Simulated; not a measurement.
The cell is Zn2SnO4 (Fd-3m) from a database structure; cell and atoms were relaxed with r2SCAN. Space group Fd-3m (No. 227), cubic; conventional cell a = 8.639 Å, 11.51 Å³ an atom. Zn has 6 O at 2.10 Å; Sn has 4 O at 1.97 Å; O has 1 Sn at 1.97 Å and 3 Zn at 2.10 Å.

```cif
data_structure
_symmetry_space_group_name_H-M 'Fd-3m:1'
_symmetry_Int_Tables_number 227
_cell_length_a 8.6390
_cell_length_b 8.6390
_cell_length_c 8.6390
_cell_angle_alpha 90.000
_cell_angle_beta 90.000
_cell_angle_gamma 90.000
_cell_volume 644.75
loop_
_atom_site_label
_atom_site_type_symbol
_atom_site_symmetry_multiplicity
_atom_site_Wyckoff_symbol
_atom_site_fract_x
_atom_site_fract_y
_atom_site_fract_z
_atom_site_occupancy
Zn1 Zn 16 c 0.62500 0.87500 0.37500 1
Sn1 Sn 8 b 0.00000 0.00000 0.50000 1
O1 O 32 e 0.36808 0.13192 0.13192 1
```

4 runs of the program on this cell differ in the functional (and in the settings that go with it). Levels are in eV from each run's valence top; v1 is the last filled band, c1 the first empty one.

Run A, mean stress -0.1 GPa (compression positive):
```
point     v5     v3     v1    c1    c2    c3
    Γ  -0.08  -0.08   0.00  3.01  5.62  7.37
    X  -1.26  -0.59  -0.11  6.41  6.41  9.03
    U  -0.93  -0.76  -0.07  6.32  6.47  8.04
    L  -0.67  -0.43  -0.06  5.51  5.83  8.60
```

Run B, mean stress 0.0 GPa (compression positive):
```
point     v5     v3     v1    c1    c2    c3
    Γ  -0.08  -0.08   0.00  1.11  3.58  5.38
    X  -1.25  -0.60  -0.11  4.30  4.30  6.92
    U  -0.92  -0.74  -0.10  4.20  4.35  6.01
    L  -0.69  -0.40  -0.09  3.44  3.79  6.60
```

Run C, mean stress +6.8 GPa (compression positive):
```
point     v5     v3     v1    c1    c2    c3
    Γ  -0.08  -0.08   0.00  0.59  2.94  4.75
    X  -1.25  -0.61  -0.11  3.77  3.77  6.20
    U  -0.92  -0.74  -0.11  3.67  3.82  5.39
    L  -0.69  -0.39  -0.10  2.92  3.24  6.00
```

Run D, mean stress +0.1 GPa (compression positive):
```
point     v5     v3     v1    c1    c2    c3
    Γ  -0.08  -0.08   0.00  2.31  4.87  6.63
    X  -1.26  -0.59  -0.11  5.64  5.64  8.27
    U  -0.92  -0.76  -0.07  5.55  5.70  7.28
    L  -0.67  -0.43  -0.06  4.75  5.08  7.85
```

Task: Match the runs to PBE, r2SCAN, HSE06, PBE0.

Result: A is PBE0, B is r2SCAN, C is PBE, D is HSE06. In order of the gap: PBE 0.59, r2SCAN 1.11, HSE06 2.31, PBE0 3.01 eV.

Spin-unpolarised throughout; all numbers are computed.

The runs are scalar-relativistic, without spin-orbit coupling.

The program warns that its thresholds are loose for a hybrid's stress.

The meshes of the hybrids are coarse, so their gaps aren't converged to the digits shown.

Wall-clock times with 14 atoms in the input: PBE band structure, 6.6 s; r2SCAN single point, 7.4 s; PBE relaxation, 8.3 s; r2SCAN relaxation, 10 s; PBE0 single point, 77 s; HSE06 single point, 83 s. They ran on one NVIDIA H100 GPU, with 2 threads of AMD EPYC 7R13 (Zen 3). Each time covers all that its run computed. The hosts were shared, so the times are rough. The program was a development build.
